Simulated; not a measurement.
## BaF2: consecutive steps of a trajectory

The calculation used an electronic-structure code, DFT PBE, scalar-relativistic, plane waves, PAW. Cutoff 420 eV, shifted (0.5, 0.5, 0.5 steps) 2×2×2 k-points, Fermi–Dirac smearing of 0.02 eV. The mesh is coarse. No spin polarisation.

18 atoms, starting at 1.00 times the perfect crystal's volume (space group Fm-3m, the cell as given, not relaxed at this level); Nosé–Hoover thermostat at 200 K, fixed cell; 35 steps of 4 fs. The run is short and not equilibrated. The time step is on the long side.

Positions in Å, velocities in 0.01 Å/fs, forces in eV/Å; dE is the potential energy from the first frame shown.

```xyz
18
Lattice="-6.2001 -3.1000 -3.1000 -3.1000 -6.2001 3.1000 -6.2001 3.1000 3.1000" Properties=species:S:1:pos:R:3:v100:R:3:forces:R:3 pbc="T T T" time_fs=48.00 dE_eV=0.0000 T_K=63
Ba   -6.2763   -6.2876    0.0580   -0.1081   -0.1148    0.0808    0.4668    0.6168   -0.3436
Ba   -3.1105   -3.1081   -0.0111    0.0073    0.0023   -0.0261    0.1752    0.1135    0.0266
Ba    0.0815    0.0587   -0.0005    0.1363    0.0821   -0.0134   -0.3300   -0.3564   -0.0511
Ba   -9.2647   -3.0970   -0.0834    0.0346    0.0018   -0.1092   -0.2777   -0.0510    0.5561
Ba   -9.3303   -6.2124    3.1639   -0.0561    0.0195    0.1130    0.0763    0.3864   -0.2499
Ba   -6.2189   -3.1136    3.0493   -0.0115   -0.0078   -0.0724    0.2127    0.1369    0.2782
F    -4.6053   -4.5475    1.5078   -0.2005   -0.2242    0.0979   -0.1985   -0.3163    0.1435
F    -7.7815   -4.6180   -1.5782    0.0623   -0.0952    0.2044    0.1183   -0.1453    0.1406
F    -4.6322   -1.5667   -1.5172    0.0262    0.3125   -0.0497   -0.0430    0.1713   -0.0071
F    -7.6282   -1.4632    1.5895   -0.2799   -0.1594   -0.0292   -0.4624   -0.2870   -0.0729
F    -7.6625   -4.6239    4.7214    0.0618    0.0844   -0.1213   -0.1355    0.0371   -0.2516
F   -10.9867   -4.5912    1.5816    0.0131   -0.0440    0.1064    0.2883   -0.2025   -0.0218
F    -7.7990   -4.6312    1.6123   -0.1038   -0.1226   -0.0982    0.0060   -0.1019   -0.1663
F    -4.7172   -1.4895    1.5603    0.2262    0.0707    0.0318    0.2830   -0.1107   -0.0156
F    -7.7156   -1.6191   -1.5250    0.1653    0.2049   -0.0538    0.0670    0.2961   -0.0997
F   -10.8396   -1.4696    1.5216    0.0479   -0.1721    0.0401    0.0369   -0.2195    0.0724
F    -7.6613    1.5674    1.6241   -0.0382    0.2679   -0.1501   -0.2105    0.1157   -0.1922
F    -7.7371   -1.5158    4.5748    0.0007   -0.0002    0.2193   -0.0730   -0.0831    0.2546
18
Lattice="-6.2001 -3.1000 -3.1000 -3.1000 -6.2001 3.1000 -6.2001 3.1000 3.1000" Properties=species:S:1:pos:R:3:v100:R:3:forces:R:3 pbc="T T T" time_fs=52.00 dE_eV=-0.0193 T_K=73
Ba   -6.2804   -6.2919    0.0611   -0.0954   -0.0977    0.0716    0.5074    0.6668   -0.3642
Ba   -3.1101   -3.1080   -0.0121    0.0120    0.0053   -0.0253    0.1516    0.0962    0.0514
Ba    0.0868    0.0618   -0.0010    0.1279    0.0725   -0.0147   -0.3558   -0.3739   -0.0313
Ba   -9.2635   -3.0970   -0.0875    0.0273    0.0004   -0.0942   -0.2650   -0.0474    0.5791
Ba   -9.3325   -6.2114    3.1683   -0.0544    0.0308    0.1067    0.0773    0.4002   -0.2741
Ba   -6.2193   -3.1139    3.0465   -0.0055   -0.0042   -0.0652    0.2146    0.1285    0.2832
F    -4.6141   -4.5578    1.5124   -0.2387   -0.2855    0.1255   -0.1567   -0.2638    0.1174
F    -7.7785   -4.6224   -1.5694    0.0866   -0.1248    0.2303    0.1146   -0.1358    0.0947
F    -4.6314   -1.5534   -1.5192    0.0160    0.3427   -0.0469   -0.0591    0.0956    0.0394
F    -7.6413   -1.4708    1.5880   -0.3723   -0.2165   -0.0441   -0.4172   -0.2573   -0.0698
F    -7.6606   -4.6204    4.7155    0.0345    0.0923   -0.1724   -0.1384    0.0319   -0.2374
F   -10.9850   -4.5938    1.5858    0.0712   -0.0866    0.1008    0.2796   -0.2107   -0.0433
F    -7.8031   -4.6365    1.6076   -0.1033   -0.1421   -0.1305    0.0091   -0.0781   -0.1402
F    -4.7070   -1.4871    1.5615    0.2815    0.0471    0.0275    0.2380   -0.1272   -0.0292
F    -7.7087   -1.6097   -1.5275    0.1788    0.2641   -0.0738    0.0503    0.2655   -0.0915
F   -10.8375   -1.4774    1.5235    0.0559   -0.2140    0.0541    0.0372   -0.1744    0.0608
F    -7.6637    1.5786    1.6172   -0.0804    0.2891   -0.1860   -0.2000    0.0679   -0.1458
F    -7.7374   -1.5162    4.5847   -0.0157   -0.0173    0.2678   -0.0876   -0.0841    0.2008
18
Lattice="-6.2001 -3.1000 -3.1000 -3.1000 -6.2001 3.1000 -6.2001 3.1000 3.1000" Properties=species:S:1:pos:R:3:v100:R:3:forces:R:3 pbc="T T T" time_fs=56.00 dE_eV=-0.0402 T_K=84
Ba   -6.2839   -6.2954    0.0638   -0.0815   -0.0792    0.0617    0.5473    0.7140   -0.3848
Ba   -3.1095   -3.1077   -0.0131    0.0160    0.0078   -0.0237    0.1243    0.0767    0.0774
Ba    0.0917    0.0645   -0.0016    0.1189    0.0625   -0.0154   -0.3816   -0.3885   -0.0081
Ba   -9.2625   -3.0970   -0.0910    0.0203   -0.0009   -0.0786   -0.2474   -0.0416    0.5959
Ba   -9.3346   -6.2100    3.1724   -0.0528    0.0425    0.0997    0.0764    0.4076   -0.2956
Ba   -6.2194   -3.1140    3.0440    0.0005   -0.0007   -0.0578    0.2146    0.1179    0.2842
F    -4.6243   -4.5703    1.5179   -0.2685   -0.3364    0.1479   -0.1114   -0.2053    0.0890
F    -7.7746   -4.6280   -1.5598    0.1103   -0.1525    0.2471    0.1086   -0.1220    0.0455
F    -4.6309   -1.5392   -1.5209    0.0023    0.3574   -0.0344   -0.0768    0.0136    0.0875
F    -7.6580   -1.4805    1.5860   -0.4554   -0.2675   -0.0586   -0.3586   -0.2199   -0.0676
F    -7.6598   -4.6165    4.7076    0.0065    0.0989   -0.2206   -0.1390    0.0230   -0.2165
F   -10.9810   -4.5981    1.5897    0.1275   -0.1309    0.0908    0.2643   -0.2136   -0.0644
F    -7.8073   -4.6425    1.6018   -0.1021   -0.1569   -0.1575    0.0125   -0.0517   -0.1108
F    -4.6947   -1.4858    1.5625    0.3276    0.0201    0.0203    0.1842   -0.1419   -0.0441
F    -7.7013   -1.5980   -1.5309    0.1889    0.3171   -0.0922    0.0298    0.2267   -0.0806
F   -10.8351   -1.4867    1.5260    0.0639   -0.2469    0.0657    0.0353   -0.1263    0.0471
F    -7.6678    1.5905    1.6092   -0.1204    0.3006   -0.2124   -0.1834    0.0147   -0.0937
F    -7.7384   -1.5172    4.5963   -0.0349   -0.0346    0.3054   -0.0992   -0.0835    0.1398
18
Lattice="-6.2001 -3.1000 -3.1000 -3.1000 -6.2001 3.1000 -6.2001 3.1000 3.1000" Properties=species:S:1:pos:R:3:v100:R:3:forces:R:3 pbc="T T T" time_fs=60.00 dE_eV=-0.0589 T_K=95
Ba   -6.2869   -6.2982    0.0660   -0.0664   -0.0594    0.0513    0.5843    0.7558   -0.4050
Ba   -3.1088   -3.1074   -0.0140    0.0193    0.0097   -0.0214    0.0951    0.0562    0.1030
Ba    0.0963    0.0668   -0.0023    0.1091    0.0521   -0.0154   -0.4077   -0.4003    0.0182
Ba   -9.2619   -3.0971   -0.0938    0.0139   -0.0020   -0.0625   -0.2260   -0.0349    0.6059
Ba   -9.3367   -6.2080    3.1762   -0.0513    0.0546    0.0922    0.0741    0.4084   -0.3149
Ba   -6.2192   -3.1139    3.0419    0.0065    0.0024   -0.0505    0.2132    0.1054    0.2813
F    -4.6356   -4.5847    1.5242   -0.2896   -0.3758    0.1648   -0.0650   -0.1433    0.0605
F    -7.7697   -4.6346   -1.5497    0.1329   -0.1772    0.2540    0.1000   -0.1035   -0.0051
F    -4.6312   -1.5248   -1.5219   -0.0152    0.3558   -0.0122   -0.0943   -0.0701    0.1337
F    -7.6778   -1.4922    1.5834   -0.5268   -0.3110   -0.0728   -0.2885   -0.1764   -0.0654
F    -7.6601   -4.6125    4.6979   -0.0216    0.1034   -0.2646   -0.1373    0.0108   -0.1894
F   -10.9748   -4.6042    1.5931    0.1807   -0.1756    0.0767    0.2424   -0.2100   -0.0840
F    -7.8113   -4.6491    1.5950   -0.1004   -0.1664   -0.1787    0.0162   -0.0236   -0.0793
F    -4.6808   -1.4855    1.5631    0.3628   -0.0099    0.0100    0.1240   -0.1542   -0.0593
F    -7.6936   -1.5843   -1.5349    0.1947    0.3624   -0.1084    0.0060    0.1806   -0.0679
F   -10.8324   -1.4972    1.5288    0.0713   -0.2705    0.0745    0.0308   -0.0773    0.0317
F    -7.6733    1.6027    1.6002   -0.1570    0.3012   -0.2283   -0.1608   -0.0424   -0.0379
F    -7.7402   -1.5189    4.6091   -0.0563   -0.0518    0.3307   -0.1065   -0.0812    0.0739
18
Lattice="-6.2001 -3.1000 -3.1000 -3.1000 -6.2001 3.1000 -6.2001 3.1000 3.1000" Properties=species:S:1:pos:R:3:v100:R:3:forces:R:3 pbc="T T T" time_fs=64.00 dE_eV=-0.0725 T_K=103
Ba   -6.2892   -6.3002    0.0679   -0.0503   -0.0382    0.0402    0.6158    0.7890   -0.4233
Ba   -3.1080   -3.1069   -0.0148    0.0218    0.0112   -0.0184    0.0653    0.0361    0.1267
Ba    0.1005    0.0687   -0.0029    0.0985    0.0413   -0.0147   -0.4343   -0.4096    0.0471
Ba   -9.2614   -3.0972   -0.0960    0.0080   -0.0029   -0.0461   -0.2026   -0.0290    0.6088
Ba   -9.3387   -6.2056    3.1798   -0.0499    0.0667    0.0842    0.0710    0.4030   -0.3329
Ba   -6.2188   -3.1138    3.0400    0.0126    0.0052   -0.0433    0.2108    0.0918    0.2748
F    -4.6475   -4.6004    1.5311   -0.3019   -0.4033    0.1765   -0.0198   -0.0804    0.0335
F    -7.7640   -4.6422   -1.5395    0.1538   -0.1982    0.2510    0.0890   -0.0806   -0.0555
F    -4.6322   -1.5108   -1.5219   -0.0362    0.3375    0.0191   -0.1096   -0.1511    0.1745
F    -7.7001   -1.5054    1.5802   -0.5841   -0.3460   -0.0867   -0.2092   -0.1283   -0.0618
F    -7.6615   -4.6083    4.6865   -0.0496    0.1054   -0.3032   -0.1332   -0.0041   -0.1565
F   -10.9665   -4.6121    1.5958    0.2296   -0.2196    0.0587    0.2139   -0.1991   -0.1014
F    -7.8153   -4.6559    1.5875   -0.0979   -0.1703   -0.1938    0.0204    0.0052   -0.0472
F    -4.6657   -1.4866    1.5633    0.3861   -0.0425   -0.0035    0.0600   -0.1635   -0.0736
F    -7.6858   -1.5690   -1.5396    0.1957    0.3985   -0.1222   -0.0202    0.1288   -0.0541
F   -10.8294   -1.5084    1.5319    0.0778   -0.2848    0.0802    0.0237   -0.0297    0.0152
F    -7.6803    1.6146    1.5909   -0.1889    0.2902   -0.2329   -0.1329   -0.1016    0.0199
F    -7.7429   -1.5213    4.6227   -0.0790   -0.0686    0.3430   -0.1082   -0.0767    0.0059
18
Lattice="-6.2001 -3.1000 -3.1000 -3.1000 -6.2001 3.1000 -6.2001 3.1000 3.1000" Properties=species:S:1:pos:R:3:v100:R:3:forces:R:3 pbc="T T T" time_fs=68.00 dE_eV=-0.0790 T_K=109
Ba   -6.2909   -6.3013    0.0692   -0.0332   -0.0161    0.0286    0.6387    0.8107   -0.4379
Ba   -3.1071   -3.1065   -0.0155    0.0236    0.0121   -0.0148    0.0364    0.0173    0.1473
Ba    0.1042    0.0701   -0.0034    0.0871    0.0302   -0.0131   -0.4613   -0.4164    0.0780
Ba   -9.2612   -3.0973   -0.0975    0.0027   -0.0037   -0.0295   -0.1787   -0.0256    0.6039
Ba   -9.3407   -6.2027    3.1830   -0.0486    0.0788    0.0757    0.0680    0.3912   -0.3500
Ba   -6.2182   -3.1135    3.0384    0.0187    0.0077   -0.0362    0.2077    0.0775    0.2647
F    -4.6598   -4.6169    1.5383   -0.3055   -0.4187    0.1832    0.0226   -0.0189    0.0094
F    -7.7574   -4.6505   -1.5296    0.1727   -0.2145    0.2379    0.0754   -0.0536   -0.1040
F    -4.6341   -1.4978   -1.5204   -0.0601    0.3035    0.0583   -0.1199   -0.2249    0.2062
F    -7.7245   -1.5199    1.5764   -0.6257   -0.3716   -0.0999   -0.1231   -0.0774   -0.0556
F    -7.6640   -4.6040    4.6736   -0.0768    0.1042   -0.3352   -0.1268   -0.0210   -0.1186
F   -10.9564   -4.6218    1.5978    0.2728   -0.2612    0.0372    0.1792   -0.1800   -0.1160
F    -7.8192   -4.6627    1.5795   -0.0945   -0.1686   -0.2028    0.0252    0.0334   -0.0160
F    -4.6499   -1.4889    1.5628    0.3968   -0.0771   -0.0198   -0.0051   -0.1692   -0.0855
F    -7.6780   -1.5524   -1.5447    0.1912    0.4243   -0.1334   -0.0480    0.0727   -0.0399
F   -10.8262   -1.5200    1.5352    0.0826   -0.2901    0.0826    0.0137    0.0146   -0.0019
F    -7.6885    1.6259    1.5816   -0.2153    0.2671   -0.2260   -0.1007   -0.1608    0.0774
F    -7.7465   -1.5244    4.6366   -0.1016   -0.0845    0.3417   -0.1035   -0.0696   -0.0615
18
Lattice="-6.2001 -3.1000 -3.1000 -3.1000 -6.2001 3.1000 -6.2001 3.1000 3.1000" Properties=species:S:1:pos:R:3:v100:R:3:forces:R:3 pbc="T T T" time_fs=72.00 dE_eV=-0.0778 T_K=111
Ba   -6.2919   -6.3015    0.0702   -0.0154    0.0067    0.0164    0.6505    0.8180   -0.4468
Ba   -3.1061   -3.1060   -0.0160    0.0245    0.0125   -0.0106    0.0092    0.0002    0.1640
Ba    0.1074    0.0711   -0.0039    0.0749    0.0187   -0.0106   -0.4883   -0.4209    0.1104
Ba   -9.2612   -3.0975   -0.0983   -0.0020   -0.0045   -0.0130   -0.1559   -0.0261    0.5906
Ba   -9.3426   -6.1993    3.1858   -0.0473    0.0907    0.0666    0.0658    0.3732   -0.3665
Ba   -6.2173   -3.1132    3.0371    0.0248    0.0098   -0.0294    0.2039    0.0631    0.2514
F    -4.6720   -4.6339    1.5457   -0.3011   -0.4223    0.1854    0.0609    0.0394   -0.0115
F    -7.7502   -4.6593   -1.5204    0.1888   -0.2253    0.2153    0.0597   -0.0233   -0.1491
F    -4.6370   -1.4865   -1.5172   -0.0858    0.2552    0.1032   -0.1229   -0.2874    0.2254
F    -7.7502   -1.5352    1.5722   -0.6501   -0.3871   -0.1116   -0.0327   -0.0252   -0.0459
F    -7.6676   -4.5999    4.6597   -0.1029    0.0995   -0.3597   -0.1180   -0.0388   -0.0766
F   -10.9447   -4.6330    1.5988    0.3090   -0.2988    0.0129    0.1390   -0.1524   -0.1273
F    -7.8229   -4.6693    1.5713   -0.0900   -0.1613   -0.2059    0.0310    0.0601    0.0129
F    -4.6339   -1.4927    1.5617    0.3946   -0.1128   -0.0384   -0.0689   -0.1705   -0.0935
F    -7.6705   -1.5350   -1.5502    0.1811    0.4389   -0.1420   -0.0766    0.0139   -0.0261
F   -10.8228   -1.5316    1.5385    0.0852   -0.2870    0.0816    0.0007    0.0539   -0.0187
F    -7.6975    1.6360    1.5728   -0.2352    0.2320   -0.2076   -0.0658   -0.2178    0.1325
F    -7.7510   -1.5281    4.6501   -0.1230   -0.0988    0.3273   -0.0915   -0.0594   -0.1252
```

Question: What is the next frame?

Answer:
```xyz
18
Lattice="-6.2001 -3.1000 -3.1000 -3.1000 -6.2001 3.1000 -6.2001 3.1000 3.1000" Properties=species:S:1:pos:R:3:v100:R:3:forces:R:3 pbc="T T T" time_fs=76.00 dE_eV=-0.0694 T_K=111
Ba   -6.2922   -6.3007    0.0706    0.0028    0.0298    0.0040    0.6494    0.8092   -0.4481
Ba   -3.1051   -3.1055   -0.0163    0.0248    0.0124   -0.0059   -0.0156   -0.0152    0.1765
Ba    0.1102    0.0716   -0.0043    0.0617    0.0070   -0.0072   -0.5148   -0.4232    0.1436
Ba   -9.2614   -3.0977   -0.0985   -0.0062   -0.0054    0.0032   -0.1359   -0.0316    0.5684
Ba   -9.3445   -6.1954    3.1883   -0.0462    0.1022    0.0569    0.0648    0.3486   -0.3822
Ba   -6.2162   -3.1127    3.0361    0.0308    0.0115   -0.0229    0.1993    0.0491    0.2354
F    -4.6838   -4.6507    1.5532   -0.2895   -0.4147    0.1839    0.0943    0.0927   -0.0290
F    -7.7423   -4.6685   -1.5124    0.2019   -0.2299    0.1837    0.0422    0.0095   -0.1893
F    -4.6409   -1.4774   -1.5122   -0.1114    0.1951    0.1512   -0.1166   -0.3356    0.2297
F    -7.7765   -1.5508    1.5675   -0.6565   -0.3923   -0.1212    0.0596    0.0270   -0.0323
F    -7.6723   -4.5961    4.6449   -0.1273    0.0912   -0.3758   -0.1070   -0.0564   -0.0316
F   -10.9317   -4.6457    1.5988    0.3372   -0.3304   -0.0138    0.0941   -0.1163   -0.1353
F    -7.8264   -4.6756    1.5631   -0.0842   -0.1488   -0.2035    0.0379    0.0841    0.0383
F    -4.6183   -1.4980    1.5598    0.3799   -0.1489   -0.0583   -0.1290   -0.1668   -0.0964
F    -7.6635   -1.5173   -1.5561    0.1651    0.4417   -0.1479   -0.1049   -0.0462   -0.0131
F   -10.8194   -1.5429    1.5417    0.0850   -0.2766    0.0773   -0.0150    0.0871   -0.0346
F    -7.7073    1.6445    1.5650   -0.2483    0.1854   -0.1782   -0.0303   -0.2700    0.1828
F    -7.7564   -1.5323    4.6628   -0.1415   -0.1110    0.3004   -0.0724   -0.0458   -0.1829
```

Cost: 1 run of about 7.1 core-minutes (earlier runs that led there not counted), on Arm Neoverse V1 (shared hosts).